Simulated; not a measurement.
Runs of the program on SiO2. Symmetry: P3_121, No. 152, trigonal system. The conventional cell has a = 4.915 Å, b = 4.915 Å, c = 5.431 Å, α = 90.00°, β = 90.00°, γ = 120.00°. Around Si (site symmetry 2) lie 4 O at 1.61 to 1.62 Å. O (site symmetry 1) is surrounded by 2 Si at 1.61 to 1.62 Å. The cell comes from a database or a generator and needn't be the stable form of this composition.

```csv
task,level,cell,k mesh,cutoff (eV),smearing,points for each segment of the path,gap on the mesh (eV),pressure (GPa),relaxed volume (Å³/atom),largest force (eV/Å)
single point,PBE,as given,5 × 5 × 4,420,fermi-dirac 0.05 eV,-,5.96,5.5,-,0.28
relaxation of cell and atoms,r2SCAN+D3(BJ),relaxed,6 × 6 × 5,500,fermi-dirac 0.05 eV,-,(b),0.0,12.33,-
relaxation of the atoms,PBE,atoms relaxed,5 × 5 × 4,420,fermi-dirac 0.05 eV,-,5.85,2.1,-,-
single point,PBE,as given,6 × 6 × 5,350,fermi-dirac 0.05 eV,-,(a),5.4,-,0.28
relaxation of cell and atoms,PBE+D4,relaxed,5 × 5 × 4,420,fermi-dirac 0.05 eV,-,5.85,0.0,12.60,0.01
band structure,PBE,as given,6 × 6 × 5,420,fermi-dirac 0.05 eV,10,5.95,5.5,-,0.28
single point,PBE,as given,6 × 6 × 5,420,gaussian 0.011 eV,-,5.95,5.5,-,0.28
```

Alike in all rows: potentials or basis built-in PAW; no spin polarisation.

Question: Estimate the missing entries.

Answer: (a) 5.93; (b) 6.68.

Caveats: odd divisions of the mesh miss points on the zone boundary, where band edges often lie, so the gap on the mesh can be too wide (some runs); the plane-wave basis is chosen anew once the cell has moved, so the energies of steps on either side of that aren't comparable (some runs); the PAW data sets come from PBE, with cores solved anew for the run's functional, which leaves a small shift of forces and pressure (some runs); the dispersion damping was fitted for another functional or another form of the correction (some runs); the thresholds are loose for stress (some runs); the pressure holds a Pulay correction of +6.4 GPa for the finite cutoff (some runs); the cutoff lies under the one recommended for these potentials (some runs).

A k mesh can miss the band edges.

Wall times with 9 atoms in the input: PBE single point (3 runs), 1.8 to 16 s each; PBE band structure, 37 s; PBE relaxation, 41 s; r2SCAN+D3(BJ) cell relaxation, 42 s; PBE+D4 cell relaxation, 61 s. They ran on 4 threads of Arm Neoverse V1 or Intel Xeon at 2.5 GHz (Skylake/Cascade Lake). Launch command: `dft run input.yaml --threads 4 --pin off --max-ram 11264MiB --backend cpu --events-out ev --progress --plain --runs-dir out`. The times give a sense of scale, and aren't a controlled comparison. The hosts were shared, so the times are rough. The program was a development build.
